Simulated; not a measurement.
# InGaN2 under changes of volume

One of the cells (13.889 Å³/atom); the others are scaled copies at fixed shape and fractional positions:

```xyz
4
Lattice="3.3993 0.0000 0.0000 -1.6996 2.9439 0.0000 0.0000 0.0000 5.5516" Properties=species:S:1:pos:R:3 pbc="T T T"
In    0.0000    0.0000    5.5427
Ga    1.6996    0.9813    2.7500
N     0.0000    0.0000    3.3433
N     1.6996    0.9813    0.8084
```

The cell comes from a database or a generator and needn't be the stable form of this composition.

| Quantity | Value |
| --- | --- |
| Program | unnamed code |
| Functional | r2SCAN |
| Potentials or basis | built-in PAW |
| Cutoff | 500 eV (not typed: the program's choice for these potentials) |
| k mesh | 9 × 9 × 5 |
| Occupations | fermi-dirac, width 0.05 eV |
| Spin | no spin polarisation |

```tsv
volume (Å³/atom)	energy over the lowest point (meV/atom)	pressure (GPa)	gap on the mesh (eV)	largest force (eV/Å)
13.056	5.85	5.3	0.82	0.163
13.333	0.00	1.5	0.73	0.086
13.611	0.31	-1.8	0.64	0.016
13.889	6.12	-4.8	0.54	0.053
14.167	?	?	?	?
14.444	31.97	-9.9	0.36	0.165
14.722	51.00	-12.0	0.27	0.214
```

What does the run at 14.167 Å³/atom give?

Energy over the lowest point 16.85 meV/atom; pressure -7.5 GPa; gap on the mesh 0.45 eV; largest force 0.111 eV/Å.

Worked out: A Birch-Murnaghan fit of order 3 (a polynomial in V^(-2/3)) to the other rows has its minimum at 13.46 Å³/atom with B0 = V·E''(V) = 164 GPa and B' = 4.6 at fixed shape and positions, which overstates the stiffness. It gives 16.88 meV/atom at 14.167 Å³/atom, against the run's 16.85, and -dE/dV = -7.5 GPa, against -7.5. A straight line through the other rows of the gap, of slope -4.6 eV per unit of ln V (its deformation potential), gives 0.45 eV, against the run's 0.45.

Energies are extrapolated to zero smearing.

Caveats: odd divisions of the mesh miss points on the zone boundary, where band edges often lie, so the gap on the mesh can be too wide; spin-orbit coupling is left out, which moves the levels of the heavy elements; the PAW data sets come from PBE, with cores solved anew for the run's functional, which leaves a small shift of forces and pressure.

Cost: 7 timed runs behind this (r2SCAN single point; inputs of 4 atoms) needed 7 to 10 s of wall time each (median 8 s), on 2 threads of Arm Neoverse V2. Launch command: `dft run input.yaml --threads 2 --pin off --max-ram 5632MiB --backend cpu --events-out ev --progress --plain --runs-dir out`. The hosts were shared, so the times are rough. The program was a development build.
